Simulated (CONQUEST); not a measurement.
## KCl (Sylvite) under changes of volume

One of the cells (31.151 Å³/atom); the others are scaled copies at fixed shape and fractional positions:

```
CELL_PARAMETERS angstrom
4.44978 0.00000 0.00000
0.00000 4.44978 0.00000
0.00000 0.00000 6.29294
ATOMIC_POSITIONS crystal
K 0.00000 0.00000 0.00000
K 0.50000 0.50000 0.50000
Cl 0.00000 0.00000 0.50000
Cl 0.50000 0.50000 0.00000
```

```yaml
Program: CONQUEST 1.3
Functional: PBEsol
Potentials_or_basis: PseudoDojo NC PBEsol, DZP, grid of 48 × 48 × 60 points
k_mesh: 6 × 6 × 4
Occupations: fermi-dirac, width 0.05 eV
Spin: no spin polarisation
```

| volume (Å³/atom) | energy over the lowest point (meV/atom) | pressure (GPa) | gap on the mesh (eV) |
| --- | --- | --- | --- |
| 29.282 | ? | ? | ? |
| 29.905 | 1.25 | 0.5 | 5.23 |
| 30.528 | 0.00 | 0.1 | 5.16 |
| 31.151 | 0.70 | -0.4 | 5.09 |
| 31.774 | 2.99 | -0.8 | 5.03 |
| 32.397 | 6.47 | -1.0 | 4.97 |
| 33.020 | 10.83 | -1.2 | 4.90 |

Question: What does the run at 29.282 Å³/atom give?

Answer: Energy over the lowest point 3.33 meV/atom; pressure 0.7 GPa; gap on the mesh 5.31 eV.

Worked out: A Birch-Murnaghan fit of order 3 (a polynomial in V^(-2/3)) to the other rows has its minimum at 30.59 Å³/atom with B0 = V·E''(V) = 24 GPa (rough, since the energies scatter). It gives 5.00 meV/atom at 29.282 Å³/atom, against the run's 3.33, and -dE/dV = 1.3 GPa, against 0.7. A straight line through the other rows of the gap, of slope -3.29 eV per unit of ln V, extrapolates to 5.30 eV, against the run's 5.31.

Energies are extrapolated to zero smearing.

Caveats: the basis of atomic orbitals isn't converged, which shifts pressures, moduli and gaps; the run breaks the cell's symmetry a little (some runs).

A mesh can miss the band edges.

Cost: 7 timed runs behind this (PBEsol equation of state) took 74 to 86 s of wall time each (median 79 s), on one thread of Intel Xeon Platinum 8488C (Sapphire Rapids). Launch command: `OMP_NUM_THREADS=1 Conquest`. The hosts were shared with other jobs.
